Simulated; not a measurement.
Input and command of a plane-wave DFT calculation:

```yaml
crystal:
  lattice:
    - [-8.4775945183, 0.0, 0.0]
    - [0.0, -8.4775945183, 0.0]
    - [4.2387972592, 4.2387972592, 7.5793639491]
  atoms:
    - { symbol: Sr, position: [0.9053614368, 0.1553614368, 0.8107228735] }
    - { symbol: Sr, position: [0.4053614368, 0.6553614368, 0.8107228735] }
    - { symbol: Sr, position: [0.4043486416, 0.1543486416, 0.8086972832] }
    - { symbol: Sr, position: [0.3333285796, 0.0833285796, 0.1705019728] }
    - { symbol: Sr, position: [0.3333285796, 0.5871733933, 0.1705019728] }
    - { symbol: Sr, position: [0.8371733933, 0.0833285796, 0.1705019728] }
    - { symbol: Sr, position: [0.8371733933, 0.5871733933, 0.1705019728] }
    - { symbol: Br, position: [0.5690252628, 0.8321146568, 0.6511399196] }
    - { symbol: Br, position: [0.5690252628, 0.3190252628, 0.6511399196] }
    - { symbol: Br, position: [0.0821146568, 0.8321146568, 0.6511399196] }
    - { symbol: Br, position: [0.0821146568, 0.3190252628, 0.6511399196] }
    - { symbol: Br, position: [0.1820638931, 0.4320638931, 0.3641277862] }
    - { symbol: Br, position: [0.1693422452, 0.9193422452, 0.3386844905] }
    - { symbol: Br, position: [0.6700701015, 0.4200701015, 0.3401402029] }
    - { symbol: Br, position: [0.6820638931, 0.9320638931, 0.3641277862] }
    - { symbol: F, position: [0.2530903727, 0.2486094558, -0.0027810884] }
    - { symbol: F, position: [0.2887879012, 0.7587517813, 0.0175035625] }
    - { symbol: F, position: [0.7441285389, 0.2486094558, -0.0027810884] }
    - { symbol: F, position: [0.7287156613, 0.7587517813, 0.0175035625] }
    - { symbol: F, position: [0.0087517813, 0.4787156613, 0.0175035625] }
    - { symbol: F, position: [0.0087517813, 0.0387879012, 0.0175035625] }
    - { symbol: F, position: [0.4986094558, 0.4941285389, -0.0027810884] }
    - { symbol: F, position: [0.4986094558, 0.0030903727, -0.0027810884] }
total_charge: -2
basis:
  ecutwfc: 420
kpoints:
  mp_grid: { grid: [4, 4, 4] }
hamiltonian:
  xc: pbe
scf:
  occupations: { method: gaussian, width: 0.05 }
output:
  forces: true
neb:
  images: 1
  f_tol: 0.05
  max_iterations: 60
  order_check: false
  final_atoms:
    - { symbol: Sr, position: [0.9166714029, 0.1628264383, 0.8294978412] }
    - { symbol: Sr, position: [0.4128264383, 0.6666714029, 0.8294978412] }
    - { symbol: Sr, position: [0.4128264383, 0.1628264383, 0.8294978412] }
    - { symbol: Sr, position: [-0.0833285971, -0.3333285971, -0.1705021588] }
    - { symbol: Sr, position: [0.3446384065, 0.5946384065, 0.189276813] }
    - { symbol: Sr, position: [0.8446384065, 0.0946384065, 0.189276813] }
    - { symbol: Sr, position: [0.845651314, 0.595651314, 0.1913026281] }
    - { symbol: Br, position: [0.5679362279, 0.8179362279, 0.6358724558] }
    - { symbol: Br, position: [0.5799299017, 0.3299299017, 0.6598598034] }
    - { symbol: Br, position: [0.0806577377, 0.8306577377, 0.6613154755] }
    - { symbol: Br, position: [0.0679362279, 0.3179362279, 0.6358724558] }
    - { symbol: Br, position: [0.1678854093, 0.4309748008, 0.3488602101] }
    - { symbol: Br, position: [0.1678854093, 0.9178854093, 0.3488602101] }
    - { symbol: Br, position: [0.6809748008, 0.4309748008, 0.3488602101] }
    - { symbol: Br, position: [0.6809748008, 0.9178854093, 0.3488602101] }
    - { symbol: F, position: [0.2412482349, 0.2712842458, -0.0175035302] }
    - { symbol: F, position: [0.2412482349, 0.7112122239, -0.0175035302] }
    - { symbol: F, position: [0.7513905886, 0.2558714546, 0.0027811772] }
    - { symbol: F, position: [0.7513905886, 0.7469097226, 0.0027811772] }
    - { symbol: F, position: [-0.0030902774, 0.5013905886, 0.0027811772] }
    - { symbol: F, position: [-0.0387877761, -0.0087517651, -0.0175035302] }
    - { symbol: F, position: [0.5058714546, 0.5013905886, 0.0027811772] }
    - { symbol: F, position: [0.5212842458, -0.0087517651, -0.0175035302] }
  climbing: false
```

```bash
dft run input.yaml --threads 4 --pin off --max-ram 9216MiB --backend cpu --events-out ev --progress --plain --runs-dir out
```

Processor: Arm Neoverse V1, 4 threads, on a host shared with other jobs.

Question: Estimate time, memory and problem size.

Answer: About 12 min on 4 threads of Arm Neoverse V1, with other jobs on the host, peak memory 3.8 GiB. It solves 115 bands at 36 k points (the mesh reduced by the symmetry that the task leaves, which can be less than the crystal's) with about 10621 plane waves, in 70 SCF iterations.
